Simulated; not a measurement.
# AgI under changes of volume

One of the cells (33.902 Å³/atom); the others are scaled copies at fixed shape and fractional positions:

```
I Ag
1.0
     0.00000    3.23650    3.23650
     3.23650    0.00000    3.23650
     3.23650    3.23650    0.00000
I Ag
1 1
Direct
  0.75000 0.75000 0.75000
  0.00000 0.00000 0.00000
```

Measurements of this composition are mostly on another form, of space group No. 229.

```yaml
Program: an electronic-structure code
Functional: PBE
Potentials_or_basis: built-in PAW
Cutoff: "420 eV (not typed: the program's choice for these potentials)"
k_mesh: 7 × 7 × 7
Occupations: fermi-dirac, width 0.05 eV
Spin: no spin polarisation
```

```tsv
volume (Å³/atom)	energy over the lowest point (meV/atom)	pressure (GPa)
31.868	?	?
32.546	41.45	3.9
33.224	26.76	3.0
33.902	15.65	2.2
34.580	7.72	1.5
35.258	2.60	0.9
35.936	0.00	0.3
```

Question: What does the run at 31.868 Å³/atom give?

Answer: Energy over the lowest point 60.15 meV/atom; pressure 4.9 GPa.

Worked out: A Birch-Murnaghan fit of order 3 (a polynomial in V^(-2/3)) to the other rows has its minimum at 36.39 Å³/atom, just outside them, with B0 = V·E''(V) = 26 GPa and B' = 5.3. It gives 60.17 meV/atom at 31.868 Å³/atom, against the run's 60.15, and -dE/dV = 4.9 GPa, against 4.9.

Energies are extrapolated to zero smearing.

Timing: 7 timed runs behind this (PBE single point; inputs of 2 atoms) took 4 to 7.8 s of wall time each (median 6.4 s), on 2 threads of Intel Xeon at 2.5 GHz (Skylake/Cascade Lake). Launch command: `dft run input.yaml --threads 2 --pin off --max-ram 5632MiB --backend cpu --events-out ev --progress --plain --runs-dir out`. The hosts were shared, and the program was a development build.
